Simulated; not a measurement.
A plane-wave DFT run (scalar-relativistic PAW potentials unless the input names others): input and command.

```yaml
crystal:
  lattice:
    - [3.8393802524, 0.0, -0.0273890958]
    - [0.0, 3.8598246035, 0.0]
    - [-1.8645332177, 0.0, 6.5173206286]
  atoms:
    - { symbol: Ta, position: [0.646365686, 0.025907913, 0.7921547345] }
    - { symbol: Ta, position: [0.353634314, -0.025907913, 0.2078452655] }
    - { symbol: O, position: [0.650545214, 0.5069317013, 0.7990690524] }
    - { symbol: O, position: [0.349454786, 0.4930682987, 0.2009309476] }
    - { symbol: O, position: [0.1855020193, 0.0009130625, 0.8702948231] }
    - { symbol: O, position: [0.8144979807, -0.0009130625, 0.1297051769] }
    - { symbol: O, position: [0.5, 0.0, 0.5] }
basis:
  ecutwfc: "22.0 Ry"
kpoints:
  mp_grid: { grid: [8, 8, 4] }
hamiltonian:
  xc: pbesol
scf:
  occupations: { method: gaussian, width: 0.05 }
  initial_density: { chi_scale: 0.0 }
output:
  forces: true
  eigenvalues: true
  stress: true
```

```bash
dft run input.yaml --threads 2 --pin off --max-ram 5120MiB --backend cpu --events-out ev --progress --plain --runs-dir out
```

Abridged log:
```
Warning: basis.ecutwfc = 299.32524870 eV is below the records' recommended 420 eV, and the density's cutoff is lower with it unless basis.ecutrho_ratio is high enough to keep the records' density cutoff: compare with a run at a higher cutoff
Pseudopotentials: kind: paw
Pseudopotential: Ta, paw, valence charge 13, recommended cutoff 420 eV (normal)
Pseudopotential: O, paw, valence charge 6, recommended cutoff 420 eV (normal)
Functional definition: PBEsol
Crystal: 7 atoms, lattice volume = 96.385 Å³
Basis set: ecut = 299.32524870 eV, 1145 PW (Γ), exchange–correlation on 48×48×80 points (8 copies of the dense FFT grid, shifted against one another)
Bands: 35, of which v1, the nominal top of the filled ones, is band 28 counted from 1 (27 counted from 0)
Symmetry: 2 space group operations
Space group: P-1 (ITA 2), of the structure as read, at distance tolerance 4.6e-5 Å
k-points: 132 of 256
Initial density: superposition of atomic densities (chi_scale 0, normalization cell)
Initial wavefunctions: pseudopotential atomic-orbital guess
Functional: x = pbesol(κ = 0.804, μ = 0.12345679), c = pbesol(β = 0.046)
SCF iter   1: F=—  HF=-22430.942247 eV  |F-HF|=—  |Δ(HF+E_count)|=         —  Δρ=1.74e-1  dr2=3.11e1  ethr=3.10e-3  ⟨swp⟩=5.4  Hψ=19032  notcnv=0
SCF iter   2: F=—  HF=-22422.561019 eV  |F-HF|=—  |Δ(HF+E_count)|=    8.38e0  Δρ=6.54e-2  dr2=1.48e0  ethr=3.10e-3  ⟨swp⟩=3.7  Hψ=12304  notcnv=0  defer=184
SCF iter   3: F=—  HF=-22422.284478 eV  |F-HF|=—  |Δ(HF+E_count)|=   2.77e-1  Δρ=2.96e-2  dr2=4.55e-1  ethr=2.64e-3  ⟨swp⟩=2.4  Hψ=7871  notcnv=0  defer=193
automatic band count: iteration 3 solves 34 bands in place of 35: the levels show a gap, and the empty bands left out lie too high to hold charge; the band table lists the bands solved (type scf.n_extra_bands for more)
SCF iter   4: F=—  HF=-22422.234335 eV  |F-HF|=—  |Δ(HF+E_count)|=   5.01e-2  Δρ=1.30e-2  dr2=1.45e-1  ethr=8.12e-4  ⟨swp⟩=2.0  Hψ=6744  notcnv=0  defer=62
automatic band count: iteration 4 solves 33 bands in place of 34: the levels show a gap, and the empty bands left out lie too high to hold charge; the band table lists the bands solved (type scf.n_extra_bands for more)
SCF iter   5: F=—  HF=-22422.210990 eV  |F-HF|=—  |Δ(HF+E_count)|=   2.33e-2  Δρ=2.75e-3  dr2=1.37e-2  ethr=2.59e-4  ⟨swp⟩=2.4  Hψ=7543  notcnv=0  defer=132
SCF iter   6: F=—  HF=-22422.218836 eV  |F-HF|=—  |Δ(HF+E_count)|=   7.85e-3  Δρ=3.03e-3  dr2=1.19e-2  ethr=2.44e-5  ⟨swp⟩=2.0  Hψ=8184  notcnv=0
automatic band count: iteration 6 solves 32 bands in place of 33: the levels show a gap, and the empty bands left out lie too high to hold charge; the band table lists the bands solved (type scf.n_extra_bands for more)
SCF iter   7: F=—  HF=-22422.216666 eV  |F-HF|=—  |Δ(HF+E_count)|=   2.17e-3  Δρ=1.20e-3  dr2=1.92e-3  ethr=2.13e-5  ⟨swp⟩=2.2  Hψ=6132  notcnv=0
SCF iter   8: F=—  HF=-22422.216600 eV  |F-HF|=—  |Δ(HF+E_count)|=   6.62e-5  Δρ=5.54e-4  dr2=3.22e-4  ethr=3.42e-6  ⟨swp⟩=2.0  Hψ=6373  notcnv=0
SCF iter   9: F=—  HF=-22422.216727 eV  |F-HF|=—  |Δ(HF+E_count)|=   1.28e-4  Δρ=7.07e-5  dr2=5.21e-6  ethr=5.76e-7  ⟨swp⟩=2.0  Hψ=6253  notcnv=0
SCF iter  10: F=—  HF=-22422.217338 eV  |F-HF|=—  |Δ(HF+E_count)|=   6.11e-4  Δρ=2.75e-5  dr2=3.12e-7  ethr=9.30e-9  ⟨swp⟩=2.7  Hψ=8057  notcnv=0
SCF iter  11: F=-22422.217338 eV  HF=-22422.217338 eV  |F-HF|=2.62e-8  |Δ(HF+E_count)|=   5.44e-7  Δρ=3.56e-6  dr2=1.21e-8  ethr=1.79e-10  ⟨swp⟩=6.2  Hψ=18712  notcnv=0
SCF 1 converged in 11 iterations: F = -22422.217338 eV  dr2 = 1.21e-8
SCF converged after 11 iterations
Free energy (F): -22422.217338 eV
Harris-Foulkes:  -22422.217338 eV  (|F-HF|=2.62e-8)
Internal energy: -22422.217338 eV  (E = F + TS)
E sigma→0 (E₀):  -22422.217338 eV
Fermi energy:    8.148645 eV
--- Forces (eV/Å), atoms counted from 1 ---
  atom   1  Ta     0.00066611    -0.16838205     0.04592807
  atom   2  Ta    -0.00066611     0.16838205    -0.04592807
  atom   3  O      0.00018925     0.18122005    -0.02763689
  atom   4  O     -0.00018925    -0.18122005     0.02763689
  atom   5  O     -0.00238657     0.00680428     0.03412090
  atom   6  O      0.00238657    -0.00680428    -0.03412090
  atom   7  O      0.00000000     0.00000000     0.00000000
--- Stress (GPa, compression-positive) ---
       -1.028481      -0.004718      -0.012460
       -0.004718       2.496225      -0.343303
       -0.012460      -0.343304      -1.290219
  P = ⅓ Tr σ = 0.0592 GPa (0.592 kbar)
```

Apart from outputs and empty bands, the input differs from a reference run on usual settings in basis.ecutwfc: 420 → "22.0 Ry"; scf.initial_density.chi_scale: not typed → 0.0. The reference, at the same geometry (not necessarily relaxed), gave pressure 0.59 GPa, largest force 0.160 eV/Å, gap on the mesh 2.31 eV. This run converged in 11 SCF iterations (reference: 9) with an energy at zero smearing 335 meV/atom above the reference's, pressure 0.06 GPa, largest force 0.183 eV/Å, gap on the mesh 2.28 eV. Its cutoff is looser than usual, and the result moved.

Time: 2.9 s on 2 threads of AMD EPYC 9R45 96-Core Processor (Zen 5), on a shared host, peak memory 0.5 GiB.